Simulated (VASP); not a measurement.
Crystal: NbRu.

```
Nb Ru
1.0
     3.00000    0.00000    0.00000
     0.00000    3.00000    0.00000
     0.00000    0.00000    3.38000
Nb Ru
1 1
Direct
  0.00000 0.00000 0.00000
  0.50000 0.50000 0.50000
```

* Program: VASP 6.6.1
* Task: relaxation of cell and atoms
* Functional: PBE
* Potentials or basis: VASP PAW PBE potentials, release 64 (Nb_sv, Ru_pv)
* Cutoff: 600 eV
* k mesh: 6 × 6 × 6
* Occupations: gaussian, width 0.1 eV
* Spin: no spin polarisation

At the start: pressure 12.6 GPa; volume 15.21 Å³/atom.

**Question.** Where does the relaxation end?

**Answer.** Over 3 steps the energy falls by 28.4 meV/atom and the volume is 15.95 Å³/atom (+4.9 %); space group P4/mmm (No. 123, to 0.05 Å).

The path:
| step | energy change (eV) | largest force (eV/Å) | pressure (GPa) | volume (Å³) |
| --- | --- | --- | --- | --- |
| 1 | 0.0000 | 0.0000 | 12.57 | 30.42 |
| 2 | 0.2667 | 0.0000 | -21.56 | 35.98 |
| 3 | -0.0568 | 0.0000 | 0.14 | 31.90 |

Final structure:
```xyz
2
Lattice="3.0500 0.0000 0.0000 0.0000 3.0500 0.0000 0.0000 0.0000 3.4294" Properties=species:S:1:pos:R:3 pbc="T T T"
Nb    0.0000    0.0000    0.0000
Ru    1.5250    1.5250    1.7147
```

The PBE cell relaxation behind this (2 atoms in its input) took 30 s of wall time on one MPI rank of Intel Xeon Platinum 8488C (Sapphire Rapids). Command: `mpirun -np 1 vasp_std > vasp.out`. The host was shared with other jobs, which can slow a run.
